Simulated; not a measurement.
# NaHF2, settings compared

Launch command:

```bash
dft run input.yaml --threads 1 --pin off --max-ram 2560MiB --backend cpu --events-out ev --progress --plain --runs-dir out
```

The input file (plane waves):

```yaml
crystal:
  lattice:
    - [1.76283572, 1.0177763, 4.65150134]
    - [-1.76283572, 1.0177763, 4.65150134]
    - [0.0, -2.03554244, 4.65150134]
  atoms:
    - { symbol: H, position: [0.5, 0.5, 0.5] }
    - { symbol: F, position: [0.4176, 0.4176, 0.4176] }
    - { symbol: F, position: [0.5824, 0.5824, 0.5824] }
    - { symbol: Na, position: [0.0, 0.0, 0.0] }
  symmetry: { tolerance: 0.0003 }
kpoints:
  mp_grid: { grid: [6, 6, 6], shift: [0, 0, 0] }
magnetization:
  spin_polarized: false
scf:
  occupations: { method: fermi_dirac }
hamiltonian:
  pseudopotentials: { kind: paw }
  xc: r2scan
basis:
  ecutwfc: 500
output:
  forces: true
  stress: true
  eigenvalues: true
relax:
  max_steps: 40
  cell: {}
```

Origin of the cell: a database entry, scaled a little.

The smearing width isn't typed, so it takes its default of 0.1 eV.

Output of this run (shortened):

```
Warning: crystal.lattice misses the space group found at crystal.symmetry.tolerance 3.0e-4 in a digit that the deck types, which is why this is a warning: making the lattice exact moves one o […]
basis.fft_grid_basis auto: the FFT boxes are laid along the combinations [[1, 0, -1], [0, 1, -1], [0, 0, 1]] of the cell's own vectors, 3.526, 3.526 and 5.077 Å long. The dense box has 27×27×40 points. […]
Pseudopotentials: kind: paw
Pseudopotential: H, paw, valence charge 1, recommended cutoff 500 eV (meta_gga), H.paw
Pseudopotential: F, paw, valence charge 7, recommended cutoff 500 eV (meta_gga), F.paw
Pseudopotential: Na, paw, valence charge 9, recommended cutoff 500 eV (meta_gga), Na.paw
Functional definition: r2SCAN
  exchange = r2scan_x(k0 = k0, k1 = k1, a1 = a1)
  correlation = r2scan_c
Crystal: 4 atoms, lattice volume = 50.073 Å³
Basis set: ecut = 500 eV, 1271 PW (Γ), FFT grids on a1−a3, a2−a3, a3, exchange–correlation on 108×108×160 points (64 copies of the dense FFT grid, shifted against one another)
[… 12 lines left out …]
Initial density: superposition of atomic densities (neutral atoms: chi_scale 0, normalization atom), corrected by the library's trained network
Functional: x = r2scan, c = r2scan; τ floored in thin density (d = 2e-4 eV/Å³)
SCF iter   1: F=—  HF=-3127.743790 eV  Δρ=8.53e-3  dr2=2.55e-2  dr2_τ=7.86e-2
SCF iter   2: F=—  HF=-3127.790620 eV  Δρ=4.02e-3  dr2=2.12e-3  dr2_τ=8.59e-4
SCF iter   3: F=—  HF=-3127.790685 eV  Δρ=1.23e-3  dr2=3.96e-4  dr2_τ=7.81e-5
SCF iter   4: F=—  HF=-3127.790716 eV  Δρ=5.24e-4  dr2=4.70e-5  dr2_τ=8.82e-6
SCF iter   5: F=—  HF=-3127.790725 eV  Δρ=8.29e-5  dr2=1.26e-6  dr2_τ=2.85e-7
SCF iter   6: F=-3127.790726 eV  HF=-3127.790726 eV  Δρ=8.38e-6  dr2=1.25e-8  dr2_τ=4.35e-9
relax step   1: F+E_penalty+E_count = -3127.790726 eV  Δ(F+E_penalty+E_count) = +0.000e0 eV  max|allowed force component| = 2.184e-1 eV/Å  Δτ_max = 0.0000 Å  P = -2.822 GPa  Ω = 50.073 Å³  (6 […]
relax step   2: F+E_penalty+E_count = -3127.810572 eV  Δ(F+E_penalty+E_count) = -1.985e-2 eV  max|allowed force component| = 5.687e-2 eV/Å  Δτ_max = 0.0039 Å  P = -1.680 GPa  Ω = 48.735 Å³  e […]
relax step   3: F+E_penalty+E_count = -3127.823179 eV  Δ(F+E_penalty+E_count) = -1.261e-2 eV  max|allowed force component| = 4.746e-2 eV/Å  Δτ_max = 0.0105 Å  P = +0.256 GPa  Ω = 46.218 Å³  e […]
relax step   4: F+E_penalty+E_count = -3127.823543 eV  Δ(F+E_penalty+E_count) = -3.638e-4 eV  max|allowed force component| = 6.717e-3 eV/Å  Δτ_max = 0.0059 Å  P = -0.008 GPa  Ω = 46.557 Å³  e […]
relax step   5: F+E_penalty+E_count = -3127.823666 eV  Δ(F+E_penalty+E_count) = -1.236e-4 eV  max|allowed force component| = 2.702e-3 eV/Å  Δτ_max = 0.0015 Å  P = -0.012 GPa  Ω = 46.502 Å³  e […]
relax step   6: F+E_penalty+E_count = -3127.820688 eV  Δ(F+E_penalty+E_count) = +2.978e-3 eV  max|allowed force component| = 4.444e-3 eV/Å  Δτ_max = 0.0000 Å  P = +0.024 GPa  Ω = 46.502 Å³  stress off target by 1.41e-1 GPa […]
relax step   7: F+E_penalty+E_count = -3127.820718 eV  Δ(F+E_penalty+E_count) = -2.906e-5 eV  max|allowed force component| = 3.631e-4 eV/Å  Δτ_max = 0.0016 Å  P = -0.002 GPa  Ω = 46.472 Å³  e […]
relax step   8: F+E_penalty+E_count = -3127.820760 eV  Δ(F+E_penalty+E_count) = -4.271e-5 eV  max|allowed force component| = 1.753e-4 eV/Å  Δτ_max = 0.0000 Å  P = -0.002 GPa  Ω = 46.472 Å³  stress off target by 5.60e-3 GPa […]
SCF 8 converged in 5 iterations: F = -3127.820760 eV  dr2 = 7.27e-13
basis re-selected at this cell: Δ(F+E_penalty+E_count) = -4.271e-5 eV, ΔP = -0.000 GPa vs the last step (what re-selecting the basis moved, of the pressure what is left beyond the Pulay corre […]
SCF converged after 5 iterations
Free energy (F): -3127.820760 eV
Harris-Foulkes:  -3127.820760 eV  (|F-HF|=7.55e-11)
Internal energy: -3127.820760 eV  (E = F + TS)
E sigma→0 (E₀):  -3127.820760 eV
Fermi energy:    1.929154 eV
--- Per-component energies (eV) ---
  E_band       = -361.424163
  E_kinetic    = 552.058739
  E_local      = -2657.764859  (includes V_loc(G=0)·N_el)
  E_nonlocal   = 263.217615
  E_hartree    = 976.190295
  E_xc         = -204.859888
  E_vxc        = -302.361536  (∫ρ·V_xc dr)
  E_paw        = -674.527905  (= ΣΔE_a)
  E_vpaw       = -192.518265  (= ΣTr[D̂ρ^β])
  E_aug_tail   = 0.001946  (compensation charges beyond the density's cutoff)
  E_vtau       = 23.561606  (kinetic-family band-sum trace: ∫τ·v_τ [+ j·A + Jᵃ·Aᵃ] dr)
  E_ewald      = -1382.047652
  E_core_change = -0.089050  (= ΣΔE_core)
  E_smearing   = -0.000000  (= −TS)
  Σ components = -3127.820760   (vs F -3127.820760, Δ=0.00e0)
--- Forces (eV/Å), atoms counted from 1 ---
  atom   1  H      0.000000     0.000000    -0.000000
  atom   2  F      0.000000     0.000000     0.000175
  atom   3  F      0.000000    -0.000000    -0.000175
  atom   4  Na     0.000000     0.000000    -0.000000
  max |Σ_I F_I| component: 1.73e-18 eV/Å
--- Stress (GPa, compression-positive) ---
       -0.005600       0.000000       0.000000
        0.000000      -0.005600       0.000000
       -0.000000       0.000000       0.004704
  P = ⅓ Tr σ = -0.0022 GPa (-0.022 kbar)
--- Relaxed structure (6 steps of the walk, 6 accepted, 2 SCFs on fresh bases) ---
  F+E_penalty+E_count = -3127.820760 eV   max|allowed force component| = 1.753e-4 eV/Å   (the final SCF, on the basis selected at the relaxed cell)
  cell:  # Å, volume = 46.4718 Å³
    - [1.713406, 0.989237, 4.569597]
    - [-1.713406, 0.989237, 4.569597]
    - [0.0, -1.978469, 4.569599]
  atoms:
    - { symbol: H, position: [0.500000, 0.500000, 0.5] }
    - { symbol: F, position: [0.417203, 0.417203, 0.417203] }
    - { symbol: F, position: [0.582797, 0.582797, 0.582797] }
    - { symbol: Na, position: [0.0, 0.0, 0.0] }
```

The same input was run again with these changes:

1. `scf.occupations.method` fermi_dirac → methfessel_paxton; `scf.occupations.width` default → 0.001
2. `basis.ecutwfc` 500 → "250 eV"; `kpoints.mp_grid.shift` [0, 0, 0] → [0.5, 0.5, 0.5]; `scf.mixing.preconditioner` default → kerker
3. `kpoints.mp_grid.shift` [0, 0, 0] → [0.5, 0.5, 0.5]; `kpoints.mp_grid.grid` [6, 6, 6] → [8, 8, 8]
4. `scf.mixing.preconditioner` default → local_kerker

| run | end | SCF iterations | volume (Å³/atom) | max force component (eV/Å) | moment (μB) | ΔE(σ→0) (meV/atom) |
| --- | --- | --- | --- | --- | --- | --- |
| base | converged | 42 | 11.62 | 0.000 | – | 0 |
| 1 | converged | 41 | 11.62 | 0.000 | – | 0.00 |
| 2 | relaxation steps ran out | 265 | – | – | – | – |
| 3 | converged | 42 | 11.62 | 0.000 | – | 0.01 |
| 4 | converged | 42 | 11.62 | 0.000 | – | 0.00 |

Energies are compared only where functional, datasets, charge and starting cell are the same.

Caveats of the base run: the relaxation held the start's symmetry, so the end may be a saddle point.

The base run ran for 33 s on 1 thread of Arm Neoverse V1 (shared host), peak memory 0.44 GiB, from the program's own first density.
